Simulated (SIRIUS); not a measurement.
Runs of SIRIUS 7.12.0 on SiF4. The typed cell holds 5 atoms: a = 4.656 Å, b = 4.670 Å, c = 4.642 Å, α = 109.41°, β = 110.07°, γ = 108.49°. 

```tsv
level	libxc names	gap on the mesh (eV)	pressure (GPa)	largest force (eV/Å)
revPBE	["XC_GGA_X_PBE_R", "XC_GGA_C_PBE"]	7.03	3.0	5.72
WC	["XC_GGA_X_WC", "XC_GGA_C_PBE"]	6.87	0.9	5.75
BLYP	["XC_GGA_X_B88", "XC_GGA_C_LYP"]	6.84	3.1	5.65
B97-D	["XC_GGA_XC_B97_D"]	7.27	1.8	5.67
LDA	["XC_LDA_X", "XC_LDA_C_PW"]	6.50	(a)	5.74
xPBE	["XC_GGA_X_XPBE", "XC_GGA_C_XPBE"]	6.89	2.4	5.69
AM05	["XC_GGA_X_AM05", "XC_GGA_C_AM05"]	6.87	(b)	5.78
PW91	["XC_GGA_X_PW91", "XC_GGA_C_PW91"]	6.87	1.7	5.71
```

Alike in all rows: task single point; potentials or basis PseudoDojo 0.4.1 PBE standard (scalar relativistic); no spin polarisation; cell all atoms moved at random; k mesh 3 × 3 × 3; cutoff (eV) 1152; smearing fermi-dirac 0.05 eV; the mesh is coarse, so values aren't converged.

Problem. Estimate the missing entries.

Solution. (a) -1.0; (b) 1.3.

Caveats: all runs use coarse meshes; the potentials were made for another functional, which shifts forces and pressure; an odd mesh through Γ misses points on the zone boundary, where band edges often lie.

Time and hardware: 8 timed runs behind this (inputs of 5 atoms) took 38 to 41 s of wall time each (median 39 s), on 4 threads of Intel Xeon Platinum 8175M (Skylake/Cascade Lake). For example: LDA single point, 38 s; PW91 single point, 41 s. The times give a sense of scale, and aren't a controlled comparison. The hosts were shared with other jobs.
